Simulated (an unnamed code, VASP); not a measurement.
## LiO in VASP and in the unnamed code

INCAR

```
SYSTEM = LiO
PREC = Accurate
ENCUT = 600
EDIFF = 1E-6
ISMEAR = 0
SIGMA = 0.1
LREAL = .False.
LASPH = .True.
NELM = 100
ALGO = Normal
ISIF = 3
LWAVE = .False.
LCHARG = .False.
GGA = PE
IBRION = 2
NSW = 60
EDIFFG = -0.04
```

File KPOINTS:

```
regular mesh
0
Gamma
  6 6 2
  0 0 0
```

POSCAR

```
LiO
1.0
    3.1026340000      0.0000000000      0.0000000000
   -1.5513170000      2.6869600000      0.0000000000
    0.0000000000      0.0000000000      7.5699300000
Li O
4 4
Direct
    0.0000000000      0.0000000000      0.0000000000
    0.0000000000      0.0000000000      0.5000000000
    0.3333330000      0.6666670000      0.2500000000
    0.6666670000      0.3333330000      0.7500000000
    0.3333330000      0.6666670000      0.6485690000
    0.6666670000      0.3333330000      0.1485690000
    0.6666670000      0.3333330000      0.3514310000
    0.3333330000      0.6666670000      0.8514310000
```

Input for the unnamed code:

```yaml
crystal:
  lattice:
    - [3.102634, 0.0, 0.0]
    - [-1.551317, 2.68696, 0.0]
    - [0.0, 0.0, 7.56993]
  atoms:
    - { symbol: Li, position: [0.0, 0.0, 0.0] }
    - { symbol: Li, position: [0.0, 0.0, 0.5] }
    - { symbol: Li, position: [0.333333, 0.666667, 0.25] }
    - { symbol: Li, position: [0.666667, 0.333333, 0.75] }
    - { symbol: O, position: [0.333333, 0.666667, 0.648569] }
    - { symbol: O, position: [0.666667, 0.333333, 0.148569] }
    - { symbol: O, position: [0.666667, 0.333333, 0.351431] }
    - { symbol: O, position: [0.333333, 0.666667, 0.851431] }
basis:
  ecutwfc: 420
kpoints:
  mp_grid: { grid: [6, 6, 2] }
hamiltonian:
  xc: pbe
scf:
  occupations: { method: gaussian, width: 0.1 }
output:
  forces: true
  stress: true
  eigenvalues: true
relax:
  adjacent_minimum: "off"
  f_tol: 0.04
  max_steps: 40
  cell: { stress_tol: 0.4 }
```

The cell comes from a database or a generator and needn't be the stable form of this composition.

Alike in both runs: task relaxation of cell and atoms; functional PBE; k mesh 6 × 6 × 2; occupations gaussian, width 0.1 eV; no spin polarisation.

|  | VASP | unnamed code |
| --- | --- | --- |
| version | VASP 6.6.1 | unnamed code |
| potentials or method | VASP PAW PBE potentials, release 64 (Li_sv, O) | scalar-relativistic, plane waves, PAW |
| plane-wave cutoff (eV) | 600 | 420 |
| valence electrons in the cell | 36 | 36 |

```csv
,VASP,unnamed code,unnamed code less VASP
"gap on the k mesh at the Fermi level, each at its own relaxed structure (eV)",2.07,2.12,+0.047
relaxed volume (Å³/atom),8.28,8.31,+0.033
relaxed cell length with the largest relative difference (Å),7.656,7.689,+0.0328
energy change over the relaxation (meV/atom),-5,-6,-1.0
```

The unnamed code warned: «structure_snapped_to_symmetry».

Caveats: the cutoff is under 1.25 times the usual one of these potentials, so pressure, stress and relaxed cells hold a basis-set (Pulay) error (VASP). A k mesh can miss the band edges. Expect the measured gap to be larger: semilocal functionals such as PBE lack the derivative discontinuity.
